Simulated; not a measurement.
The cell comes from COD entry 1537801, which wasn't checked; take it as a given geometry.

An input for HgPd: DFT, LDA, all-electron LAPW, scalar-relativistic.

```yaml
crystal:
  lattice:
    - [3.0299525574, 0.0, 0.0]
    - [0.0, 3.0299525574, 0.0]
    - [0.0, 0.0, 3.692]
  atoms:
    - { symbol: Hg, position: [0.0, 0.0, 0.0] }
    - { symbol: Pd, position: [0.5, 0.5, 0.5] }
kpoints:
  mp_grid: { grid: [12, 12, 10] }
  band_path:
    path:
      - [0.0, 0.0, 0.0]
      - [0.0, 0.5, 0.0]
      - [0.5, 0.5, 0.0]
      - [0.0, 0.0, 0.0]
      - [0.0, 0.0, 0.5]
      - [0.0, 0.5, 0.5]
      - [0.5, 0.5, 0.5]
      - [0.0, 0.0, 0.5]
      - [0.0, 0.5, 0.0]
    npoints: 5
scf:
  occupations: { method: fermi_dirac, width: 0.05 }
hamiltonian:
  xc: lda
  pseudopotentials: { kind: all_electron, lapw: { basis_error: 0.0005 } }
output:
  forces: true
  stress: true
  eigenvalues: true
```

The results part of the log:

```
SCF 1 converged in 11 iterations: F = -670718.092287 eV  dr2 = 3.62e-8
NSCF: frozen V_eff on 41 k-points
SCF converged after 11 iterations
Free energy (F): -670718.092287 eV
Harris-Foulkes:  -670718.092287 eV  (|F-HF|=6.43e-8)
Internal energy: -670718.089000 eV  (E = F + TS)
E sigma→0 (E₀):  -670718.090644 eV
Entropy (-TS):   -0.003287 eV (-1.643 meV/atom)
Fermi energy:    22.316425 eV
--- Per-component energies (eV) ---
  E_band       = -7589.349535
  E_kinetic    = 753346.325023
  E_xc         = -13636.681529
  E_electrostatic = -1410427.732495  (all electrons and nuclei)
  E_smearing   = -0.003287  (= −TS)
  E_closure    = 0.000000  (closes the sum)
  E_atoms      = -670711.523544  (free atoms, spherical and without spin; not in F)
  Σ components = -670718.092287   (vs F -670718.092287, Δ=0.00e0)
  Basis errors (estimates in eV, not in F): energy 1.3e-4 per atom: plane waves 1.1e-4 (5.5e-5 summed), levels above the bands 9.8e-140, relativity 5.3e-9, radial functions 1.9e-5, core shells 3.1e-8; eigenvalues (radial functions only) 1.8e-5; not estimated: angular momenta, meshes, grids; target (lapw.basis_error) 5.0e-4; muffin-tin radii Pd 1.402 Å, Hg 1.426 Å
--- Forces (eV/Å), atoms counted from 1 ---
  atom   1  Hg     0.00000000     0.00000000     0.00000000
  atom   2  Pd    -0.00000000    -0.00000000     0.00000000
  max |Σ_I F_I| component: 4.93e-31 eV/Å
--- Stress (GPa, compression-positive) ---
       -4.809873       0.000000       0.000000
        0.000000      -4.809873       0.000000
        0.000000       0.000000      -4.400991
  P = ⅓ Tr σ = -4.6736 GPa (-46.736 kbar)
--- Band table (eV; the first three rows and the last of 168) ---
  k-point 0: bands = ["-322.8655", "-322.8599", "-322.8599", "-322.8599", "-322.8456", "-302.3428", "-302.3428", "-302.3359", "-302.3254", "-302.3113", "-93.0220", "-71.0611", "-71.0584", "-71.0584", "-71.0573", "-71.0484", "-71.0484", "-71.0433", "-61.7561", "-41.3201", "-41.3201", "-41.3154", "-27.6027", "-27.5304", "-27.5304", "12.4943", "13.7402", "14.0248", "15.3241", "15.3241", "15.8225", "18.9215", "19.5604", "20.7733", "20.7733", "20.9055", "24.9280", "30.2712", "30.2712", "30.7309", "37.2386", "37.2479", "38.6786", "39.9460"]
  k-point 1: bands = ["-322.8655", "-322.8599", "-322.8599", "-322.8599", "-322.8456", "-302.3428", "-302.3428", "-302.3359", "-302.3254", "-302.3113", "-93.0220", "-71.0611", "-71.0584", "-71.0584", "-71.0573", "-71.0484", "-71.0484", "-71.0433", "-61.7560", "-41.3201", "-41.3201", "-41.3156", "-27.6036", "-27.5304", "-27.5304", "12.6062", "13.7611", "14.0973", "15.3347", "15.3347", "15.8315", "18.8782", "19.5114", "20.6769", "20.6769", "20.8876", "24.1174", "30.5534", "30.5534", "31.7579", "37.1511", "37.2899", "38.6476", "39.9367"]
  k-point 2: bands = ["-322.8655", "-322.8599", "-322.8599", "-322.8599", "-322.8456", "-302.3428", "-302.3428", "-302.3359", "-302.3254", "-302.3113", "-93.0220", "-71.0611", "-71.0584", "-71.0584", "-71.0573", "-71.0484", "-71.0484", "-71.0433", "-61.7560", "-41.3200", "-41.3200", "-41.3162", "-27.6057", "-27.5304", "-27.5304", "12.9101", "13.8174", "14.3294", "15.3636", "15.3636", "15.8552", "18.7638", "19.3246", "20.4366", "20.4366", "20.8406", "22.5856", "31.3482", "31.3482", "33.9755", "36.9341", "37.4074", "38.5575", "39.7474"]
  k-point 167: bands = ["-322.8655", "-322.8599", "-322.8599", "-322.8599", "-322.8456", "-302.3428", "-302.3428", "-302.3359", "-302.3254", "-302.3113", "-93.0198", "-71.0611", "-71.0584", "-71.0584", "-71.0572", "-71.0484", "-71.0484", "-71.0432", "-61.7462", "-41.3593", "-41.3593", "-41.3109", "-27.6012", "-27.6012", "-27.5967", "14.0687", "14.5160", "14.5160", "15.9455", "16.5870", "17.9141", "18.1829", "18.1829", "20.6060", "21.4444", "23.7538", "27.7284", "27.7284", "28.7096", "28.7096", "29.0380", "29.7812", "29.8842", "45.6487"]
```

Time and hardware: the run behind this (2 atoms in its input) took 85 s of wall time on one thread (processor not recorded). The program was a development build.
